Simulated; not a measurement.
All numbers below come from DFT PBE, scalar-relativistic, plane waves, PAW. All cells share a 420 eV cutoff and Γ-centred k meshes spaced at most about 0.3 Å⁻¹ (about 0.25 or finer for metals, 2π included). No spin polarisation.

These are static total energies at zero pressure.

Two forms of Rb3As were relaxed alike.

A.

```
CELL_PARAMETERS angstrom
6.32364 0.00000 0.00000
-3.16182 5.47644 0.00000
0.00000 0.00000 6.87846
ATOMIC_POSITIONS crystal
Rb 0.33333 0.66667 0.50000
Rb 0.66667 0.33333 0.50000
Rb 0.00000 0.00000 0.00000
As 0.00000 0.00000 0.50000
```

B.

```
CELL_PARAMETERS angstrom
6.17414 0.00000 0.00000
-3.08707 5.34696 0.00000
0.00000 0.00000 10.86795
ATOMIC_POSITIONS crystal
Rb 0.00000 0.00000 0.25000
Rb 0.00000 0.00000 0.75000
Rb 0.33333 0.66667 0.57785
Rb 0.66667 0.33333 0.07785
Rb 0.33333 0.66667 0.92215
Rb 0.66667 0.33333 0.42215
As 0.33333 0.66667 0.25000
As 0.66667 0.33333 0.75000
```

Question: Which would you expect to be lower, and how large is the difference?

Answer: B is lower, by 40 meV/atom. A has the Li3N type, space group P6/mmm (No. 191), 59.6 Å³/atom and no gap on its mesh; B has the Na3As type, space group P6_3/mmc (No. 194), 44.8 Å³/atom and no gap. Counting Rb atoms around As (those within 1.25 times the shortest such distance or 1.15 times the sum of covalent radii; a plus sign parts nearer from farther groups), A has As 8 and B has As 5+6. The denser one is the lower, and pressure would at first widen the difference. In A, Rb on a site of symmetry -6m2 has 3 Rb at 3.65 Å and 3 As at 3.65 Å; Rb on a site of symmetry 6/mmm has 2 As at 3.44 Å; As is surrounded by 2 Rb at 3.44 Å and 6 Rb at 3.65 Å. In B, around Rb on a site of symmetry -6m2 lie 3 As at 3.56 Å and 6 Rb at 4.03 Å; Rb on a site of symmetry 3m has 1 As at 3.56 Å, 7 Rb at 3.74–4.03 Å and 3 As at 4.03 Å; As has 5 Rb at 3.56 Å and 6 Rb at 4.03 Å. Origin: A, invented; B, reached from a cell as deposited in COD, among other starts.

Cells relaxed within their symmetry can be saddle points.
